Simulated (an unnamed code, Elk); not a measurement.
What spin–orbit coupling does to the bands of Rh

```
Rh
1.0
     0.00000    1.90155    1.90155
     1.90155    0.00000    1.90155
     1.90155    1.90155    0.00000
Rh
1
Direct
  0.00000 0.00000 0.00000
```

Conventional cell: a = 3.803 Å, b = 3.803 Å, c = 3.803 Å, α = 90.00°, β = 90.00°, γ = 90.00°. Rh (atom 1) has 12 Rh at 2.69 Å as nearest neighbours.

The cell comes from COD entry 9008482, which wasn't checked; take it as a given geometry.

Levels of theory: DFT, PBE, all-electron APW+lo, Dirac cores, scalar-relativistic bands (Elk 11.2.3 with local patches); DFT, PBE, all-electron APW+lo, Dirac cores, scalar-relativistic bands with second-variational spin-orbit coupling (Elk 11.2.3 with local patches).

Sampling and basis: a Γ-centred 15×15×15 k mesh, Fermi–Dirac smearing of 0.0544 eV, R·Kmax = 8 on the mean sphere radius, lmax = 10, no spin polarisation; the unnamed code's LAPW agrees with Elk's plain run of this crystal in finding no gap (where the two part, Elk's levels and gaps are left out).

Levels between -8 and 5 eV, each run counted from its own valence-band top where it has a gap, else its Fermi level. Scalar levels are listed once for both spins; with the coupling every spinor state is counted. Levels near the edges of the range can cross them.

Task: At Γ (0.000, 0.000, 0.000) the scalar-relativistic levels are -7.99, -3.10 (×3), -1.00 (×2). What are they with spin–orbit coupling?

Result: -8.00 (×2), -3.21 (×4), -2.95 (×2), -0.99 (×4).

Task: At L (0.500, 0.500, 0.500) the scalar-relativistic levels are -6.15, -3.18 (×2), 0.55 (×2), 0.70. What are they with spin–orbit coupling?

Result: -6.16 (×2), -3.34 (×2), -3.05 (×2), 0.46 (×2), 0.63 (×2), 0.70 (×2).

Task: At X (0.500, 0.000, 0.500) the scalar-relativistic levels are -6.34, -5.97, 0.53, 0.97 (×2), 3.25. What are they with spin–orbit coupling?

Result: -6.36 (×2), -5.98 (×2), 0.48 (×2), 0.86 (×2), 1.11 (×2), 3.24 (×2).

Wall times: unnamed code, 13 s on one thread (processor not recorded). The unnamed code was a development build.
